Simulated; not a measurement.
SnS, 2 atoms in the cell. It takes space group Fm-3m (No. 225, cubic). Conventional cell: a = 5.800 Å, b = 5.800 Å, c = 5.800 Å, α = 90.00°, β = 90.00°, γ = 90.00°. Sn (site symmetry m-3m) is surrounded by 6 S at 2.90 Å. Around S (site symmetry m-3m) lie 6 Sn at 2.90 Å. Measurements of this composition are mostly on another form, of space group No. 62.

| Item | Value |
| --- | --- |
| Program | unnamed code |
| Task | band structure |
| Functional | LDA |
| Potentials or basis | built-in PAW |
| Cutoff | 420 eV (not typed: the program's choice for these potentials) |
| k mesh | 6 × 6 × 6 |
| Occupations | fermi-dirac, width 0.05 eV |
| Spin | spin-orbit coupling, no magnetisation |
| Path | [["G", "X", "W", "K", "G", "L", "U", "W", "L", "K"], ["U", "X"]] |
| Points for each segment of the path | 14 |

Potentials or basis: built-in PAW.

The run is started by

```console
$ dft run input.yaml --threads 2 --pin off --max-ram 5632MiB --backend cpu --events-out ev --progress --plain --runs-dir out
```

Hardware: 2 threads of Arm Neoverse V1 (shared host).

Q: How long does it take, and how much memory?

A: Wall time 13 s on 2 threads of Arm Neoverse V1 (shared host), peak memory 0.47 GiB. Counts: scf iterations 6, plane waves 941, k points 16, bands 26.
